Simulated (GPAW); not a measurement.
Runs of GPAW 26.7.0 on WSeS. It takes space group P-3m1 (No. 164, trigonal). Conventional cell: a = 3.248 Å, b = 3.248 Å, c = 13.459 Å, α = 90.00°, β = 90.00°, γ = 120.00°. Around W (site symmetry 3m) lie 3 S at 2.42 Å and 3 Se at 2.53 Å. Around Se (site symmetry 3m) lie 3 W at 2.53 Å. Around S (site symmetry 3m) lie 3 W at 2.42 Å. The cell comes from a database or a generator and needn't be the stable form of this composition.

| task | level | potentials or basis | U | cell | k mesh | band path | band points | optimizer | fmax | max steps | gap on the mesh (eV) | pressure (GPa) | relaxed volume (Å³/atom) | largest force (eV/Å) |
| --- | --- | --- | --- | --- | --- | --- | --- | --- | --- | --- | --- | --- | --- | --- |
| band structure | LDA | the program's PAW data sets (release 1.2.1) made for this functional, pw | - | as given | 6 × 6 × 2 | GMKGALHA,LM,KH | 60 | - | - | - | 1.04 | -5.7 | - | 0.39 |
| band structure | PBEsol+U | PAW data sets generated in the run's folder for this functional, pw | W d U = 6 eV | as given | 7 × 7 × 2 | GMKGALHA,LM,KH | 100 | - | - | - | - | (a) | - | 0.22 |
| relaxation of cell and atoms | PBEsol | PAW data sets generated in the run's folder for this functional, pw | - | relaxed | 6 × 6 × 2 | - | - | BFGS | 0.02 eV/Å | 60 | 0.94 | 0.0 | 19.24 | 0.01 |
| band structure | PBEsol+U | PAW data sets generated in the run's folder for this functional, pw | W d U = 4 eV | as given | 7 × 7 × 2 | GMKGALHA,LM,KH | 100 | - | - | - | 1.28 | -1.3 | - | 0.10 |
| band structure | PBEsol+U | PAW data sets generated in the run's folder for this functional, pw | W d U = 1 eV | as given | 7 × 7 × 2 | GMKGALHA,LM,KH | 100 | - | - | - | 1.18 | (b) | - | 0.07 |
| band structure | PBEsol+U | PAW data sets generated in the run's folder for this functional, pw | W d U = 3 eV | as given | 7 × 7 × 2 | GMKGALHA,LM,KH | 100 | - | - | - | 1.23 | -1.7 | - | 0.05 |
| relaxation of cell and atoms | PBEsol+D3 | PAW data sets generated in the run's folder for this functional, pw | - | relaxed | 6 × 6 × 2 | - | - | BFGS | 0.02 eV/Å | 60 | 0.68 | 0.0 | 18.11 | 0.02 |
| band structure | PBEsol | PAW data sets generated in the run's folder for this functional, pw | - | as given | 6 × 6 × 2 | GMKGALHA,LM,KH | 60 | - | - | - | 1.08 | -2.7 | - | 0.11 |

Alike in all rows: no spin polarisation; cutoff (eV) 600; smearing fermi-dirac 0.05 eV.

Problem. Estimate the missing entries.

Solution. (a) 0.1; (b) -2.4.

Caveats: spin-orbit coupling is left out, which moves the levels of the heavy elements (some runs); this functional lacks dispersion, which binds the layers, so the pressure and a relaxed spacing across them are unreliable (some runs); the mesh misses the band edges, which the band path finds closer together (some runs); the real-space grid changes only in steps as the cell moves (some runs).

A k mesh can miss the band edges, and the runs leave out spin-orbit coupling on Se, W.

Not every run made on this cell is shown here.

Wall times with 6 atoms in the input: PBEsol band structure, 3.1 min; LDA band structure, 3.2 min; PBEsol+U band structure (4 runs), 4.7 to 5.2 min each; PBEsol cell relaxation, 9.6 min; PBEsol+D3 cell relaxation, 9.6 min. They ran on one thread of Arm Neoverse V2 or Intel Xeon Platinum 8259CL (Skylake/Cascade Lake). This isn't a like-for-like benchmark. The hosts were shared, so the times are rough.
